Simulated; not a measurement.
## Varying the input for CaH$_{2}$O$_{2}$

All trials start from this input:

```yaml
crystal:
  lattice:
    - [3.5890020896, 0.0, 0.0]
    - [-1.7945010448, 3.1081669839, 0.0]
    - [0.0, 0.0, 4.911]
  atoms:
    - { symbol: Ca, position: [0.0, 0.0, 0.0] }
    - { symbol: H, position: [0.3333333333, 0.6666666667, 0.5744] }
    - { symbol: H, position: [0.6666666667, 0.3333333333, 0.4256] }
    - { symbol: O, position: [0.3333333333, 0.6666666667, 0.7663] }
    - { symbol: O, position: [0.6666666667, 0.3333333333, 0.2337] }
basis:
  ecutwfc: 420
kpoints:
  mp_grid: { grid: [6, 6, 4] }
hamiltonian:
  xc: pbe
scf:
  occupations: { method: gaussian, width: 0.1 }
output:
  forces: true
  stress: true
  eigenvalues: true
```

Command:

```bash
dft run input.yaml --threads 1 --pin off --max-ram 1331MiB --backend cpu --events-out ev --progress --plain --runs-dir out
```

The run converges in 7 SCF iterations on 24 irreducible k-points: pressure 4.04 GPa, largest force 1.475 eV/Å, gap on the sampled k-points 4.30 eV.

These settings were drawn at random to show what each does; none of the numbers is a converged property of the crystal. Each trial's input is given as a difference from the reference's; energies are extrapolated to zero smearing where there is one, and pressure is positive in compression. Charged cells sit in a uniform background, and their pressures hang on that convention.

Trial 1:

```diff
 basis:
-  ecutwfc: 420
+  ecutwfc: 190
+  ecutrho_ratio: 8
 kpoints:
-  mp_grid: { grid: [6, 6, 4] }
+  mp_grid: { kspacing: 0.68 }
 scf:
-  occupations: { method: gaussian, width: 0.1 }
+  occupations: { method: fermi_dirac, width: "300 K" }
+  lower_state_search: "off"
+  algorithm: density_mixing
+  max_iter: 55
```

The run converges in 8 SCF iterations on 6 irreducible k-points: energy 3.77 eV per atom above the reference, pressure -1.87 GPa (unreliable at so low a cutoff), largest force 0.509 eV/Å (unreliable too), gap on the sampled k-points 3.84 eV. It warns that the cutoff lies under the recommended one, 420 eV for these potentials.

Trial 2:

```diff
 hamiltonian:
-  xc: pbe
+  xc: blyp
 scf:
-  occupations: { method: gaussian, width: 0.1 }
+  occupations: { method: tetrahedron_uncorrected }
```

The run converges in 7 SCF iterations on 24 irreducible k-points: pressure 5.57 GPa, largest force 1.376 eV/Å, gap on the sampled k-points 4.41 eV. It warns that the printed bands weren't solved further after the SCF. Forces of BLYP on these PAW sets can be off by 10 %.

Trial 3:

```diff
 basis:
-  ecutwfc: 420
+  ecutwfc: "22 Ha"
+  ecutrho_ratio: 6
 hamiltonian:
-  xc: pbe
+  xc: revpbe
+accuracy: low
```

The run converges in 7 SCF iterations on 24 irreducible k-points: pressure 6.08 GPa, largest force 1.363 eV/Å, gap on the sampled k-points 4.53 eV. Forces of revPBE on these PAW sets can be off by 10 %.

Trial 4:

```diff
+total_charge: 2
```

The run converges in 9 SCF iterations on 24 irreducible k-points: pressure 33.88 GPa (with the neutralising background of the charged cell), largest force 2.896 eV/Å, no gap.

Trial 5:

```diff
 crystal:
+  symmetry: { tolerance: 0.001 }
 kpoints:
-  mp_grid: { grid: [6, 6, 4] }
+  mp_grid: { grid: [3, 3, 2] }
 hamiltonian:
-  xc: pbe
+  xc: pbesol
+  dispersion: d3bj
```

The run converges in 7 SCF iterations on 6 irreducible k-points: pressure 0.06 GPa, largest force 1.748 eV/Å, gap on the sampled k-points 4.13 eV.

Trial 6:

```diff
 scf:
+  n_extra_bands: 5
 output:
-  forces: true
+  forces: false
```

The run converges in 7 SCF iterations on 24 irreducible k-points: energy 0.02 meV per atom below the reference, pressure 4.04 GPa, gap on the sampled k-points 4.30 eV.

Trial 7:

```diff
 basis:
-  ecutwfc: 420
+  ecutwfc: 500
 kpoints:
-  mp_grid: { grid: [6, 6, 4] }
+  mp_grid: { kspacing: 0.68 }
 hamiltonian:
-  xc: pbe
+  xc: r2scan
 scf:
-  occupations: { method: gaussian, width: 0.1 }
+  occupations: { method: methfessel_paxton }
+  n_extra_bands: 0
+  max_iter: 300
 output:
+  dos: {}
```

The program refuses the input:

```text
Error: inconsistent input (scf.n_extra_bands, scf.occupations.method): n_bands = 12 leaves no empty band above the 12 bands per channel that the deck's 24 electrons occupy, and the occupations search for the Fermi level (a smearing at a finite width, or tetrahedra): a level found among occupied bands alone can fill a metal as an insulator …
```

Next try, with these keys changed back:

```diff
 scf:
-  n_extra_bands: 0
```

The run converges in 6 SCF iterations on 6 irreducible k-points: pressure 1.50 GPa, largest force 1.076 eV/Å, gap on the sampled k-points 4.89 eV.

Trial 8:

```diff
 hamiltonian:
+  dispersion: d2
 scf:
+  n_extra_bands: 3
+  max_iter: 93
 output:
+  optics: { e_range: [0, 10], sigma: 0.2 }
```

The program refuses the input:

```text
Error: YAML parse error: error: line 18 column 15: hamiltonian.dispersion: `d2` is not `none`, `rvv10`, `d3bj`, `d3bjatm`, `d4` or a map `{method: …, s8: …, a1: …, a2_bohr: …}` (numbers without units, a2 in bohr) or `{method: …, functional: …}`
```

Trial 9:

```diff
 crystal:
   lattice:
-    - [3.5890020896, 0.0, 0.0]
-    - [-1.7945010448, 3.1081669839, 0.0]
-    - [0.0, 0.0, 4.911]
+    - [3.4050722767, 0.0, 0.0]
+    - [-1.7025361383, 2.9488790933, 0.0]
+    - [0.0, 0.0, 4.6593202046]
   atoms:
-    - { symbol: O, position: [0.6666666667, 0.3333333333, 0.2337] }
+    - { symbol: O, position: [0.6666666667, 0.3333333333, 0.2337], spin: 3.0 }
 basis:
-  ecutwfc: 420
+  ecutwfc: 130.0
 kpoints:
-  mp_grid: { grid: [6, 6, 4] }
+  mp_grid: { grid: [3, 3, 1], shift: [0.5, 0.5, 0.5] }
 scf:
+  lower_state_search: "off"
+  mixing: { preconditioner: thomas_fermi }
+  initial_density: { chi_scale: 0, normalization: atom }
+  max_iter: 80
+  convergence: { dr2_threshold: "1e-10 eV" }
 output:
+  populations: true
+magnetization:
+  spin_polarized: true
```

The program refuses the input:

```text
Error: YAML parse error: error: line 21 column 29: unknown variant `thomas_fermi`, expected one of auto, none, kerker, kerker_dos, resta, local_kerker, ldos
```

Next try, with these keys changed back:

```diff
 scf:
-  mixing: { preconditioner: thomas_fermi }
-  initial_density: { chi_scale: 0, normalization: atom }
```

The run converges in 15 SCF iterations on 4 irreducible k-points: energy 15.16 eV per atom above the reference, pressure 79.17 GPa (unreliable at so low a cutoff), largest force 9.134 eV/Å (unreliable too), gap on the sampled k-points 4.86 eV, cell moment 0.00 μB. It warns that the cutoff lies under the recommended one, 420 eV for these potentials; that the starting moments were lost; that the mesh lowers the symmetry.

Trial 10:

```diff
 scf:
+  mixing: { beta: 0.11, ndim: 3, globalisation: backtrack }
+  initial_density: { chi_scale: 0, normalization: atom }
+  max_iter: 95
+magnetization:
+  spin_polarized: true
```

The run converges in 24 SCF iterations on 24 irreducible k-points: the reference's energy to 0.01 meV per atom, pressure 4.04 GPa, largest force 1.475 eV/Å, gap on the sampled k-points 4.30 eV, cell moment 0.00 μB. It warns that no starting moments were given; that the state wasn't tested for a lower one.

Trial 11:

```diff
+total_charge: 0.1
 basis:
-  ecutwfc: 420
+  ecutwfc: 440
```

The run converges in 6 SCF iterations on 24 irreducible k-points: pressure 5.48 GPa (with the neutralising background of the charged cell), largest force 1.527 eV/Å, no gap.

Trial 12:

```diff
 crystal:
   lattice:
-    - [3.5890020896, 0.0, 0.0]
-    - [-1.7945010448, 3.1081669839, 0.0]
-    - [0.0, 0.0, 4.911]
+    - [4.0622163075, 0.0, 0.0]
+    - [-2.0311081537, 3.5179825179, 0.0]
+    - [0.0, 0.0, 5.5585212234]
+total_charge: -2
 hamiltonian:
+  hubbard: { sites: [{ species: H, l: d }], projectors: atomic }
 scf:
-  occupations: { method: gaussian, width: 0.1 }
+  occupations: { method: tetrahedron_uncorrected }
+  max_iter: 58
```

The program refuses the input:

```text
Error: inconsistent input (hamiltonian.hubbard.sites[].l, hamiltonian.hubbard.sites[].shell): the file of H doesn't list 3d, and it can't be added: PBE doesn't bind the shell 3d of the free atom, whose level lies at +0.75 eV. Type an atom or ion with it (hamiltonian.pseudopotentials.projection_atoms), take another file or name another shell
```

Next try, with these keys changed back:

```diff
 hamiltonian:
-  hubbard: { sites: [{ species: H, l: d }], projectors: atomic }
```

The run converges in 11 SCF iterations on 24 irreducible k-points: pressure -15.21 GPa (with the neutralising background of the charged cell), largest force 1.835 eV/Å, no gap. It warns that the printed bands weren't solved further after the SCF.

Cost: 17 of the runs behind this took 1.3 to 39 s of wall time each (median 3.9 s), on one thread (processor not recorded). Of these: PBEsol+D3(BJ) single point, 1.6 s; PBE single point (8 runs), 1.3 to 5.8 s each; BLYP single point, 3.4 s; r2SCAN single point, 3.9 s; revPBE single point, 4.2 s. This isn't a like-for-like benchmark. The program was a development build.
